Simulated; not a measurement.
**Li3Pb: levels with and without spin–orbit coupling**

```
Li Pb
1.0
     0.00000    3.34350    3.34350
     3.34350    0.00000    3.34350
     3.34350    3.34350    0.00000
Li Pb
3 1
Direct
  0.50000 0.50000 0.50000
  0.25000 0.25000 0.25000
  0.75000 0.75000 0.75000
  0.00000 0.00000 0.00000
```

Atom numbers follow the list: Li1, Li2, Li3, Pb4.

The cell is COD entry 1523128, as deposited and not checked against the literature; nothing was relaxed.

Levels of theory: DFT, PBE, all-electron LAPW, scalar-relativistic; DFT, PBE, all-electron LAPW, Dirac equation with spin-orbit coupling.

Numerical set-up: a Γ-centred 11×11×11 k mesh, Fermi–Dirac smearing of 0.05 eV, basis error target 1 meV/atom, no spin polarisation.

Levels between -6 and 2 eV, each run counted from its own valence-band top where it has a gap, else its Fermi level. Scalar levels are listed once for both spins; with the coupling every spinor state is counted. Levels near the edges of the range can cross them.

Q: At Γ (0.000, 0.000, 0.000) the scalar-relativistic levels are 1.29 (×3). What are they with spin–orbit coupling?

A: 0.15 (×2), 1.81 (×4).

Q: At L (0.500, 0.500, 0.500) the scalar-relativistic levels are -3.15, 0.49 (×2). What are they with spin–orbit coupling?

A: -3.20 (×2), 0.02 (×2), 0.94 (×2).

Q: At U (0.625, 0.250, 0.625) the scalar-relativistic levels are -2.33, -2.20, -0.90, 1.89. What are they with spin–orbit coupling?

A: -2.62 (×2), -2.01 (×2), -0.82 (×2), 1.92 (×2).

Timing: of two timed runs behind this (inputs of 4 atoms), the shorter needed 20 s of wall time and the longer 82 s, on one thread of Arm Neoverse V2 or Intel Xeon 6975P-C (Granite Rapids). Launch command: `dft run input.yaml --threads 1 --pin off --max-ram 4096MiB --backend cpu --events-out ev --progress --plain --runs-dir out`. The hosts were shared, so the times are rough. The program was a development build.
